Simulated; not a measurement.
# BaAlSi: what symmetry allows forces and stress to be

```
Ba Al Si
1.0
     4.46420    0.00000    0.00000
    -2.23210    3.86611    0.00000
     0.00000    0.00000    5.57259
Ba Al Si
1 1 1
Direct
  0.00000 0.00000 0.95215
  0.66667 0.33333 0.48250
  0.33333 0.66667 0.56535
```

The calculation used an electronic-structure code, DFT PBEsol, scalar-relativistic, plane waves, PAW.

Settings: cutoff 420 eV, Γ-centred mesh 9×9×8 on the computed 3-atom cell, Gaussian smearing of 0.10 eV; no spin polarisation.

This distorted cell has space group P3m1, with 6 operations.

Without a calculation: in which directions can each atom feel a force?

A force must be left unchanged by every operation that keeps its atom in place, so it lies in the space that those operations leave fixed. Atoms that the group maps onto each other feel forces of one size.
```
atom site symmetry operations at the site equivalent to atom allowed force (Cartesian)
 Ba1            3m.                       6                   1   along (0.00, 0.00, 1.00)
 Al2            3m.                       6                   2   along (0.00, 0.00, 1.00)
 Si3            3m.                       6                   3   along (0.00, 0.00, 1.00)
```

That leaves 3 independent force components of 9, tied by 1 condition that the forces sum to zero, so 2 remain. A relaxation in this cell that keeps the symmetry moves the atoms in these directions alone.

And the stress tensor?

It must be invariant under the point group, which leaves 2 independent components: yz, xz, xy vanish; xx = yy.

Do the computed values obey this?

Yes. Forces (eV/Å):
```
Ba1  0.000  0.000  0.568
Al2  0.000  0.000 -0.080
Si3  0.000  0.000 -0.488
```

Stress (GPa, compression positive, xx yy zz yz xz xy): -5.27 -5.27 -4.53 0.00 0.00 0.00. The program imposes the same operations on density, forces and stress, so this confirms the analysis and is no independent test of the calculation.

Run time: the PBEsol single point behind this (3 atoms in its input) needed 7.3 s on one thread (processor not recorded). The program was a development build.
